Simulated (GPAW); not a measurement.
Input of a GPAW 26.7.0 run:

File run.py:

```python
import numpy as np
from ase import Atoms
from ase.dft.bandgap import bandgap
from ase.dft.stm import STM
from ase.io import write
from gpaw import GPAW, PW

atoms = Atoms(['Au', 'Pd', 'Au', 'Pd', 'Au'],
              cell=[[2.8524526758, 0, 0.0],
                    [-1.4262263379, 2.4702964803, 0.0],
                    [0.0, 0.0, 24.223728014]],
              scaled_positions=[[0.6666666667, 0.3333333333, 0.3096137802],
                                [0.0, 0.0, 0.4048068901],
                                [0.3333333333, 0.6666666667, 0.5],
                                [0.6666666667, 0.3333333333, 0.5951931099],
                                [0.0, 0.0, 0.6903862198]],
              pbc=True)
atoms.pbc = (True, True, False)

calc = GPAW(mode=PW(450),
            xc='revPBE',
            kpts={'size': (11, 11, 1), 'gamma': True},
            occupations={'name': 'fermi-dirac', 'width': 0.05},
            nbands=58,
            convergence={'density': 1e-05, 'energy': 1e-05, 'bands': 'CBM+2.0'},
            maxiter=150,
            poissonsolver={'dipolelayer': 'xy'},
            symmetry={'point_group': False},
            txt='gpaw.txt')
atoms.calc = calc
energy = atoms.get_potential_energy()
forces = atoms.get_forces()
calc.write('gs.gpw')
write('result.traj', atoms)
print(f'Energy: {energy:.6f} eV')
print('Forces (eV/A):')
print(forces.round(4))
print('Fermi level:', round(calc.get_fermi_level(), 4), 'eV')
print(f'Gap: {bandgap(calc)[0]:.4f} eV, direct: {bandgap(calc, direct=True)[0]:.4f} eV')

v = calc.get_electrostatic_potential().mean(axis=(0, 1))
z = np.arange(len(v)) * atoms.cell[2, 2] / len(v)
ef = calc.get_fermi_level()
np.savetxt('planar.dat', np.c_[z, v], fmt='%.4f')
below, above = np.interp([1.5, atoms.cell[2, 2] - 1.5], z, v) - ef
print(f'Work functions: bottom {below:.4f} eV, top {above:.4f} eV')
print('Dipole moment:', *calc.get_dipole_moment().round(5), 'e A')

atoms.calc = calc
stm = STM(atoms)
bias, ztip = -1.5, atoms.positions[:, 2].max() + 4.0
current = stm.get_averaged_current(bias, ztip)
x, y, height = stm.scan(bias, current)
np.savetxt('stm_height.dat', height - atoms.positions[:, 2].max(), fmt='%.3f')
x, y, image = stm.scan2(bias, ztip)
np.savetxt('stm_current.dat', image / image.mean(), fmt='%.3f')
print(f'Corrugation at constant current: {np.ptp(height):.4f} A')
```

Potentials or basis: the program's PAW data sets (release 1.2.1) made for this functional, pw.

Launch:

```sh
$ OMP_NUM_THREADS=1 python run.py
```

Task: What does it give for the dipole across the slab?

Result: 0.00 e·Å.

Task: What does it give for the work function of the upper face?

Result: 5.09 eV.

Task: Predict the band gap on the k mesh.

Result: None (metal or under the smearing width).

Forces in eV/Å, atoms in the order of the input:
```
Au   0.000  0.000 -0.465
Pd   0.000  0.000  0.075
Au   0.000  0.000 -0.001
Pd   0.000  0.000 -0.076
Au   0.000  0.000  0.465
```

Spin-orbit coupling is left out, which matters for the levels of Au.

A run of the GPAW calculation behind this (5 atoms in its input) needed 8.9 min on one thread of Arm Neoverse V1. The host was shared with other jobs.
